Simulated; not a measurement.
**Band structure of EuGa$_{2}$**

```
Eu Ga
1.0
     4.34500    0.00000    0.00000
    -2.17250    3.76288    0.00000
     0.00000    0.00000    4.52000
Eu Ga
1 2
Direct
  0.00000 0.00000 0.00000
  0.33333 0.66667 0.50000
  0.66667 0.33333 0.50000
```

Atoms are numbered in the order listed.

The cell is COD entry 1524294, as deposited and not checked against the literature; nothing was relaxed.

Where the f shell is localised, expect the real compound to differ from this run without U.

Other magnetic orders may lie lower; this is the state that the run reached.

No spin–orbit coupling, which matters for the heavy atoms here.

Computed with DFT, PBE, all-electron LAPW, scalar-relativistic.

The runs use a Γ-centred 11×11×9 k mesh, Fermi–Dirac smearing of 0.05 eV, basis error target 0.5 meV/atom, spin-polarised from start moments Eu1 7 μB, ending with a cell moment of 6.96 μB.

Points in fractions of the reciprocal vectors of this cell: Γ (0, 0, 0), M (0.5, 0, 0), K (0.333, 0.333, 0), A (0, 0, 0.5), L (0.5, 0, 0.5), H (0.333, 0.333, 0.5). The path joins them by straight lines in the order Γ–M–K–Γ–A–L–H–A–L; legs that retrace an earlier one aren't tabulated. Energies are in eV from the Fermi level.

Q: List the spin-down levels at A between -5 and 4.5 eV.

A: -3.41, 0.77 (×2), 1.56, 1.97 (×2), 2.93 (×2), 3.54, 4.13, 4.36, 4.44 (×2).

Q: List the spin-down levels at K between -5 and 4.5 eV.

A: -3.19, 0.70 (×2), 3.01 (×2), 3.65, 4.41 (×2), 4.43, 4.44.

Q: List the spin-down levels at L between -5 and 4.5 eV.

A: -4.88, -1.41, -0.79, -0.53, 2.12, 4.24, 4.34, 4.34, 4.38, 4.42, 4.44.

Q: What is the band gap?

A: none: bands cross the Fermi level, a metal.

Time and hardware: the run behind this (3 atoms in its input) took 4.1 min of wall time on one thread (processor not recorded). The program was a development build.
